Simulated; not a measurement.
**Molecular dynamics: Ba2CaMoO6**

input.yaml:

```yaml
crystal:
  lattice:
    - [0.0, 4.170328, 4.170328]
    - [4.170328, 0.0, 4.170328]
    - [4.170328, 4.170328, 0.0]
  atoms:
    - { symbol: Ba, position: [0.25, 0.25, 0.25] }
    - { symbol: Ba, position: [0.75, 0.75, 0.75] }
    - { symbol: Ca, position: [0.0, 0.0, 0.0] }
    - { symbol: Mo, position: [0.5, 0.5, 0.5] }
    - { symbol: O, position: [0.72814, 0.27186, 0.27186] }
    - { symbol: O, position: [0.27186, 0.72814, 0.27186] }
    - { symbol: O, position: [0.27186, 0.72814, 0.72814] }
    - { symbol: O, position: [0.72814, 0.27186, 0.72814] }
    - { symbol: O, position: [0.27186, 0.27186, 0.72814] }
    - { symbol: O, position: [0.72814, 0.72814, 0.27186] }
kpoints:
  mp_grid: { grid: [3, 2, 4] }
magnetization:
  spin_polarized: false
scf:
  occupations: { method: gaussian, width: 0.1 }
  max_iter: 60
hamiltonian:
  pseudopotentials: { kind: paw }
  xc: pbe
basis:
  ecutwfc: 420
md:
  timestep: 1.0
  n_steps: 8
  ensemble: nvt_nose_hoover
  temperature: 300.0
  initial_velocities: maxwell_boltzmann
  seed: 810304
```

Run with:

```bash
dft run input.yaml --threads 2 --pin off --max-ram 2560MiB --backend cpu --events-out ev --progress --plain --runs-dir out
```

Origin of the cell: a database entry, scaled a little.

Output (shortened):

```
Warning: md: disabling space-group detection — thermal motion breaks the input geometry's symmetry, so no spatial operation reduces the k-mesh or symmetrises the density; time reversal is kep […]
Pseudopotentials: kind: paw
Pseudopotential: Ba, paw, valence charge 10, recommended cutoff 420 eV (normal), Ba.paw
Pseudopotential: Ca, paw, valence charge 10, recommended cutoff 420 eV (normal), Ca.paw
Pseudopotential: Mo, paw, valence charge 14, recommended cutoff 420 eV (normal), Mo.paw
Pseudopotential: O, paw, valence charge 6, recommended cutoff 420 eV (normal), O.paw
Functional definition: PBE
  exchange = pbe_x(kappa = kappa, mu = beta*pi^2/3)
  correlation = pbe_c(beta = beta)
Crystal: 10 atoms, lattice volume = 145.058 Å³
Basis set: ecut = 420 eV, 2741 PW (Γ), exchange–correlation on 80×80×80 points (8 copies of the dense FFT grid, shifted against one another)
Bands: 50, of which v1, the nominal top of the filled ones, is band 40 counted from 1 (39 counted from 0)
[… 10 lines left out …]
Initial density: superposition of atomic densities (neutral atoms: chi_scale 0, normalization atom), corrected by the library's trained network
Functional: x = pbe(κ = 0.804, μ = 0.219515), c = pbe(β = 0.066725)
SCF iter   1: F=—  HF=-22088.520830 eV  Δρ=8.56e-4  dr2=4.38e-4  defer=7
SCF iter   2: F=—  HF=-22088.522957 eV  Δρ=5.28e-4  dr2=3.77e-4  defer=9
SCF iter   3: F=—  HF=-22088.523300 eV  Δρ=2.13e-4  dr2=3.17e-5  defer=9
SCF iter   4: F=—  HF=-22088.523374 eV  Δρ=6.40e-5  dr2=7.00e-6  defer=9
SCF iter   5: F=—  HF=-22088.523377 eV  Δρ=1.34e-5  dr2=3.01e-7  defer=9
SCF iter   6: F=-22088.523378 eV  HF=-22088.523378 eV  Δρ=2.74e-6  dr2=1.10e-8
md step     0: t =     0.00 fs  T =   300.0 K  F+E_penalty+E_count = -22088.523378 eV  E_kin = 0.349002 eV  conserved = -22088.174376 eV  (6 SCF iters)
md step     1: t =     1.00 fs  T =   302.9 K  F+E_penalty+E_count = -22088.526799 eV  E_kin = 0.352397 eV  conserved = -22088.174402 eV  (6 SCF iters)
md step     2: t =     2.00 fs  T =   304.7 K  F+E_penalty+E_count = -22088.528872 eV  E_kin = 0.354442 eV  conserved = -22088.174429 eV  (6 SCF iters)
md step     3: t =     3.00 fs  T =   304.9 K  F+E_penalty+E_count = -22088.529167 eV  E_kin = 0.354710 eV  conserved = -22088.174454 eV  (6 SCF iters)
md step     4: t =     4.00 fs  T =   303.3 K  F+E_penalty+E_count = -22088.527298 eV  E_kin = 0.352821 eV  conserved = -22088.174472 eV  (6 SCF iters)
md step     5: t =     5.00 fs  T =   299.6 K  F+E_penalty+E_count = -22088.522971 eV  E_kin = 0.348479 eV  conserved = -22088.174483 eV  (6 SCF iters)
md step     6: t =     6.00 fs  T =   293.6 K  F+E_penalty+E_count = -22088.516019 eV  E_kin = 0.341524 eV  conserved = -22088.174483 eV  (6 SCF iters)
md step     7: t =     7.00 fs  T =   285.3 K  F+E_penalty+E_count = -22088.506441 eV  E_kin = 0.331955 eV  conserved = -22088.174472 eV  (6 SCF iters)
md step     8: t =     8.00 fs  T =   275.0 K  F+E_penalty+E_count = -22088.494412 eV  E_kin = 0.319950 eV  conserved = -22088.174449 eV  (6 SCF iters)
SCF 9 converged in 6 iterations: F = -22088.494412 eV  dr2 = 1.40e-9
SCF converged after 6 iterations
Free energy (F): -22088.494412 eV
Harris-Foulkes:  -22088.494412 eV  (|F-HF|=7.75e-10)
[… 22 lines left out …]
  atom   4  Mo    -0.251484     0.512173     0.025614
  atom   5  O     -0.716253     0.119826    -0.002229
  atom   6  O      0.333067    -0.574208     0.099385
  atom   7  O     -0.630247     0.012952    -0.005182
  atom   8  O      0.141176    -0.223621    -0.065393
  atom   9  O      0.250254     0.164918     0.169271
  atom  10  O      0.210355     0.033357    -0.338000
  max |Σ_I F_I| component: 3.49e-6 eV/Å
--- MD trajectory: 8 steps, t = 0.0 → 8.0 fs ---
  final state: T = 275.0 K   F+E_penalty+E_count = -22088.494412 eV   E_kin = 0.319950 eV
  conserved energy: peak-to-peak 1.075e-4 eV (1.075e-5 eV/atom) over 8.0 fs
```

The run converged.

The input was spoiled on purpose: a mesh that breaks the symmetry.

The run took 44 s on 2 threads of Arm Neoverse V1, on a shared host, peak memory 0.43 GiB, from the program's own first density.
